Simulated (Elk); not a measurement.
Magneto-optics of PrPt₃ (Pm-3m)

```
Pr Pt
1.0
     4.19793    0.00000    0.00000
     0.00000    4.19793    0.00000
     0.00000    0.00000    4.19793
Pr Pt
1 3
Direct
  0.00000 0.00000 0.00000
  0.00000 0.50000 0.50000
  0.50000 0.50000 0.00000
  0.50000 0.00000 0.50000
```

The source of the geometry is a structure from the Materials Project; atoms and cell stay fixed.

Functional, mesh and filling: LDA, 7×7×7 k mesh, Fermi–Dirac smearing of 0.05 eV. Elk is version 11.2.3 with local patches, all-electron APW+lo. Site moments are integrated in spheres about the atoms. Seed fields start moments on Pr1↑.

Spin–orbit coupling is on, with moments along z. The ground state is converged again, to looser thresholds, on a 11×11×11 mesh, where the moments are read and the optical conductivity of independent particles is summed with a Lorentzian width of 0.5 eV and a Drude term of the same width. θ + iε = −σxy/(σxx √(1 + 4πiσxx/ω)) for light along z, polarised along x, and the spin magnetisation along +z, which has the majority spins' angular momentum along −z.

```json
{"ħω (eV)": "0.40", "rotation θ (°)": "+0.060", "ellipticity ε (°)": "-0.021", "Re σxx (10¹⁵ s⁻¹)": "5.42", "ω Im σxy (10³⁰ s⁻²)": "-0.028"}
{"ħω (eV)": "0.60", "rotation θ (°)": "+0.078", "ellipticity ε (°)": "+0.010", "Re σxx (10¹⁵ s⁻¹)": "4.77", "ω Im σxy (10³⁰ s⁻²)": "-0.046"}
{"ħω (eV)": "0.80", "rotation θ (°)": "+0.052", "ellipticity ε (°)": "+0.052", "Re σxx (10¹⁵ s⁻¹)": "4.44", "ω Im σxy (10³⁰ s⁻²)": "-0.047"}
{"ħω (eV)": "1.00", "rotation θ (°)": "-0.007", "ellipticity ε (°)": "+0.046", "Re σxx (10¹⁵ s⁻¹)": "4.38", "ω Im σxy (10³⁰ s⁻²)": "-0.022"}
{"ħω (eV)": "1.20", "rotation θ (°)": "-0.034", "ellipticity ε (°)": "-0.011", "Re σxx (10¹⁵ s⁻¹)": "4.55", "ω Im σxy (10³⁰ s⁻²)": "+0.022"}
{"ħω (eV)": "1.40", "rotation θ (°)": "-0.004", "ellipticity ε (°)": "-0.066", "Re σxx (10¹⁵ s⁻¹)": "4.88", "ω Im σxy (10³⁰ s⁻²)": "+0.063"}
{"ħω (eV)": "1.60", "rotation θ (°)": "+0.052", "ellipticity ε (°)": "-0.074", "Re σxx (10¹⁵ s⁻¹)": "5.37", "ω Im σxy (10³⁰ s⁻²)": "+0.064"}
{"ħω (eV)": "1.80", "rotation θ (°)": "+0.082", "ellipticity ε (°)": "-0.047", "Re σxx (10¹⁵ s⁻¹)": "6.00", "ω Im σxy (10³⁰ s⁻²)": "+0.022"}
{"ħω (eV)": "2.00", "rotation θ (°)": "+0.085", "ellipticity ε (°)": "-0.027", "Re σxx (10¹⁵ s⁻¹)": "6.70", "ω Im σxy (10³⁰ s⁻²)": "-0.023"}
{"ħω (eV)": "2.20", "rotation θ (°)": "+0.086", "ellipticity ε (°)": "-0.021", "Re σxx (10¹⁵ s⁻¹)": "7.30", "ω Im σxy (10³⁰ s⁻²)": "-0.062"}
{"ħω (eV)": "2.39", "rotation θ (°)": "+0.095", "ellipticity ε (°)": "-0.017", "Re σxx (10¹⁵ s⁻¹)": "7.66", "ω Im σxy (10³⁰ s⁻²)": "-0.115"}
{"ħω (eV)": "2.59", "rotation θ (°)": "+0.109", "ellipticity ε (°)": "-0.009", "Re σxx (10¹⁵ s⁻¹)": "7.79", "ω Im σxy (10³⁰ s⁻²)": "-0.189"}
{"ħω (eV)": "2.79", "rotation θ (°)": "+0.123", "ellipticity ε (°)": "+0.005", "Re σxx (10¹⁵ s⁻¹)": "7.76", "ω Im σxy (10³⁰ s⁻²)": "-0.273"}
{"ħω (eV)": "2.99", "rotation θ (°)": "+0.139", "ellipticity ε (°)": "+0.028", "Re σxx (10¹⁵ s⁻¹)": "7.63", "ω Im σxy (10³⁰ s⁻²)": "-0.370"}
{"ħω (eV)": "3.19", "rotation θ (°)": "+0.145", "ellipticity ε (°)": "+0.067", "Re σxx (10¹⁵ s⁻¹)": "7.40", "ω Im σxy (10³⁰ s⁻²)": "-0.449"}
{"ħω (eV)": "3.39", "rotation θ (°)": "+0.130", "ellipticity ε (°)": "+0.106", "Re σxx (10¹⁵ s⁻¹)": "7.13", "ω Im σxy (10³⁰ s⁻²)": "-0.454"}
{"ħω (eV)": "3.59", "rotation θ (°)": "+0.106", "ellipticity ε (°)": "+0.134", "Re σxx (10¹⁵ s⁻¹)": "6.89", "ω Im σxy (10³⁰ s⁻²)": "-0.412"}
{"ħω (eV)": "3.79", "rotation θ (°)": "+0.077", "ellipticity ε (°)": "+0.160", "Re σxx (10¹⁵ s⁻¹)": "6.68", "ω Im σxy (10³⁰ s⁻²)": "-0.353"}
{"ħω (eV)": "3.99", "rotation θ (°)": "+0.033", "ellipticity ε (°)": "+0.181", "Re σxx (10¹⁵ s⁻¹)": "6.51", "ω Im σxy (10³⁰ s⁻²)": "-0.249"}
{"ħω (eV)": "4.19", "rotation θ (°)": "-0.020", "ellipticity ε (°)": "+0.179", "Re σxx (10¹⁵ s⁻¹)": "6.37", "ω Im σxy (10³⁰ s⁻²)": "-0.104"}
{"ħω (eV)": "4.39", "rotation θ (°)": "-0.064", "ellipticity ε (°)": "+0.158", "Re σxx (10¹⁵ s⁻¹)": "6.29", "ω Im σxy (10³⁰ s⁻²)": "+0.032"}
{"ħω (eV)": "4.59", "rotation θ (°)": "-0.100", "ellipticity ε (°)": "+0.130", "Re σxx (10¹⁵ s⁻¹)": "6.24", "ω Im σxy (10³⁰ s⁻²)": "+0.160"}
{"ħω (eV)": "4.79", "rotation θ (°)": "-0.128", "ellipticity ε (°)": "+0.089", "Re σxx (10¹⁵ s⁻¹)": "6.19", "ω Im σxy (10³⁰ s⁻²)": "+0.286"}
{"ħω (eV)": "4.99", "rotation θ (°)": "-0.138", "ellipticity ε (°)": "+0.037", "Re σxx (10¹⁵ s⁻¹)": "6.09", "ω Im σxy (10³⁰ s⁻²)": "+0.364"}
{"ħω (eV)": "5.19", "rotation θ (°)": "-0.122", "ellipticity ε (°)": "-0.013", "Re σxx (10¹⁵ s⁻¹)": "5.92", "ω Im σxy (10³⁰ s⁻²)": "+0.351"}
{"ħω (eV)": "5.39", "rotation θ (°)": "-0.083", "ellipticity ε (°)": "-0.043", "Re σxx (10¹⁵ s⁻¹)": "5.69", "ω Im σxy (10³⁰ s⁻²)": "+0.245"}
{"ħω (eV)": "5.59", "rotation θ (°)": "-0.045", "ellipticity ε (°)": "-0.039", "Re σxx (10¹⁵ s⁻¹)": "5.44", "ω Im σxy (10³⁰ s⁻²)": "+0.129"}
{"ħω (eV)": "5.79", "rotation θ (°)": "-0.033", "ellipticity ε (°)": "-0.021", "Re σxx (10¹⁵ s⁻¹)": "5.18", "ω Im σxy (10³⁰ s⁻²)": "+0.089"}
{"ħω (eV)": "5.99", "rotation θ (°)": "-0.038", "ellipticity ε (°)": "-0.015", "Re σxx (10¹⁵ s⁻¹)": "4.90", "ω Im σxy (10³⁰ s⁻²)": "+0.095"}
{"ħω (eV)": "6.19", "rotation θ (°)": "-0.039", "ellipticity ε (°)": "-0.021", "Re σxx (10¹⁵ s⁻¹)": "4.64", "ω Im σxy (10³⁰ s⁻²)": "+0.093"}
{"ħω (eV)": "6.39", "rotation θ (°)": "-0.034", "ellipticity ε (°)": "-0.025", "Re σxx (10¹⁵ s⁻¹)": "4.42", "ω Im σxy (10³⁰ s⁻²)": "+0.076"}
{"ħω (eV)": "6.59", "rotation θ (°)": "-0.030", "ellipticity ε (°)": "-0.024", "Re σxx (10¹⁵ s⁻¹)": "4.26", "ω Im σxy (10³⁰ s⁻²)": "+0.064"}
{"ħω (eV)": "6.78", "rotation θ (°)": "-0.030", "ellipticity ε (°)": "-0.023", "Re σxx (10¹⁵ s⁻¹)": "4.14", "ω Im σxy (10³⁰ s⁻²)": "+0.061"}
{"ħω (eV)": "6.98", "rotation θ (°)": "-0.032", "ellipticity ε (°)": "-0.018", "Re σxx (10¹⁵ s⁻¹)": "4.06", "ω Im σxy (10³⁰ s⁻²)": "+0.066"}
```

Question: What spin and orbital moments go with this spectrum?

Answer: Site moments (μB): Pr1 1.55, Pt2 -0.06, Pt3 -0.06, Pt4 -0.06. Cell moment 1.41 μB. Orbital moments in the spheres (μB, signed like the spin moments): Pr1 -1.635, Pt2 -0.019, Pt3 -0.016, Pt4 -0.019.

Elk makes no search for lower states. An unnamed-code run of the same cell ends with similar spin moments, but no second code checked the orbital moments or the optical spectrum, which moves with the basis, the empty states and the mesh. Without U a semilocal functional puts the f levels too near the Fermi level, which can change moments and the order of magnetic states; site and cell moments are spin moments. With open f shells a run can end in a state that isn't the lowest. Elk adds the coupling by second variation, which makes splittings of heavy p states low. The state reached may lie above the lowest one, so it isn't offered as the ground state. The magnetic state is the one that this cell and start allow. It needn't be the compound's measured order, which may need a larger cell or be absent.

Run time: the Elk run behind this (4 atoms in its input) took 33 min of wall time on 2 threads of Arm Neoverse V1. Command: `OMP_NUM_THREADS=2 elk`. The host was shared, so the time is rough.
